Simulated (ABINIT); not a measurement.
Runs of ABINIT 10.8.3 (patched build) on LuSb. Symmetry: Fm-3m, No. 225, cubic system. Conventional cell: a = 6.079 Å, b = 6.079 Å, c = 6.079 Å, α = 90.00°, β = 90.00°, γ = 90.00°. Around Lu (site symmetry m-3m) lie 6 Sb at 3.04 Å. Sb (site symmetry m-3m) has 6 Lu at 3.04 Å as nearest neighbours. The cell is a database's computed one.

| task | level | potentials or basis | cell | k mesh | cutoff (eV) | cell freedom (optcell) | optimiser (ionmov) | cutoff smearing ecutsm (Ha) | force stop (Ha/bohr) | fine-grid cutoff | gap on the mesh (eV) | pressure (GPa) | relaxed volume (Å³/atom) |
| --- | --- | --- | --- | --- | --- | --- | --- | --- | --- | --- | --- | --- | --- |
| relaxation of cell and atoms | LDA | JTH PAW LDA v2.0 | relaxed | 6 × 6 × 6 | 626 | 2 | 2 | 0.5 | 2e-05 | 1224.51 eV | none | 0.0 | 26.03 |
| single point | PBEsol | PseudoDojo NC SR PBEsol v0.4.1 standard | as given | 6 × 6 × 6 | 1252 | - | - | - | - | - | none | -2.9 | - |
| optical spectrum | PBEsol | PseudoDojo NC SR PBEsol v0.4.1 standard | as given | 6 × 6 × 6, with 4 shifts | 1252 | - | - | - | - | - | - | (a) | - |
| relaxation of cell and atoms | PBEsol | PseudoDojo NC SR PBEsol v0.4.1 standard | relaxed | 6 × 6 × 6 | 1361 | 2 | 2 | 0.5 | 2e-05 | - | none | 0.0 | 26.94 |

Alike in all rows: no spin polarisation; smearing fermi-dirac 0.05 eV.

Task: Estimate the missing entries.

Result: (a) -3.0.

Caveats: the intraband (Drude) term is left out (some runs); spectra need much finer meshes, so this one isn't converged (some runs).

A k mesh can miss the band edges, and the runs leave out spin-orbit coupling on Lu, Sb.

A gap of «none» marks a metal or a gap under the smearing width.

Not every run made on this cell is shown here.

Run times: 4 timed runs behind this (inputs of 2 atoms) took 26 s to 16 min of wall time each, on 1 to 4 threads or MPI ranks of various AMD EPYC, Arm Neoverse and Intel Xeon processors. For example: PBEsol single point, 26 s on 4 MPI ranks; LDA cell relaxation, 1.9 min on 4 MPI ranks; PBEsol cell relaxation, 16 min on one thread. Launch command of the longest: `abinit run.abi > log 2>&1`. The times give a sense of scale, and aren't a controlled comparison. The hosts were shared, so the times are rough.
